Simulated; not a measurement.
CuPd (Skaergaardite):

```xyz
2
Lattice="2.9880 0.0000 0.0000 0.0000 2.9880 0.0000 0.0000 0.0000 2.9880" Properties=species:S:1:pos:R:3 pbc="T T T"
Pd    1.4940    1.4940    1.4940
Cu    0.0000    0.0000    0.0000
```

* Program: an electronic-structure code
* Task: relaxation of cell and atoms
* Functional: HF
* Potentials or basis: built-in PAW
* Cutoff: 420 eV (not typed: the program's choice for these potentials)
* k mesh: 5 × 5 × 5
* Occupations: fermi-dirac, width 0.05 eV
* Spin: no spin polarisation

At the start: volume 13.34 Å³/atom.

Q: Where does the relaxation end?

A: It ends after 8 steps and the volume is 16.50 Å³/atom (+23.7 %); space group Pm-3m (No. 221, to 0.05 Å).

The path:
| step | energy change (eV) | largest force (eV/Å) | volume (Å³) |
| --- | --- | --- | --- |
| 1 | 0.0000 | 0.0000 | 26.68 |
| 2 | -0.2631 | 0.0000 | 30.36 |
| 3 | -0.2924 | 0.0000 | 32.18 |
| 4 | -0.2874 | 0.0000 | 33.67 |
| 5 | -0.2880 | 0.0000 | 33.60 |
| 6 | -0.3572 | 0.0000 | 33.60 |
| 7 | -0.3661 | 0.0000 | 33.00 |
| 8 | -0.3593 | 0.0000 | 33.00 |

Final structure:
```
Pd Cu
1.0
     3.20766    0.00000    0.00000
     0.00000    3.20766    0.00000
     0.00000    0.00000    3.20766
Pd Cu
1 1
Direct
  0.50000 0.50000 0.50000
  0.00000 0.00000 0.00000
```

Caveat: the k mesh is coarse (spacing up to 0.42 Å⁻¹), so the values aren't converged, least of all with exact exchange; the volume moved by over 15 %; the plane-wave basis is chosen anew once the cell has moved, so the energies of steps on either side of that aren't comparable; the pressure holds a Pulay correction of +1.9 GPa for the finite cutoff; the volume moved by +24 % from the deposited cell, more than functionals usually miss; the PAW data sets come from PBE, with cores solved anew for the run's functional, which leaves a small shift of forces and pressure.

Run time: the HF cell relaxation behind this (2 atoms in its input) took 69 s of wall time on one NVIDIA H100 GPU, with 2 threads of AMD EPYC 7R13 (Zen 3). The host was shared, and the program was a development build.
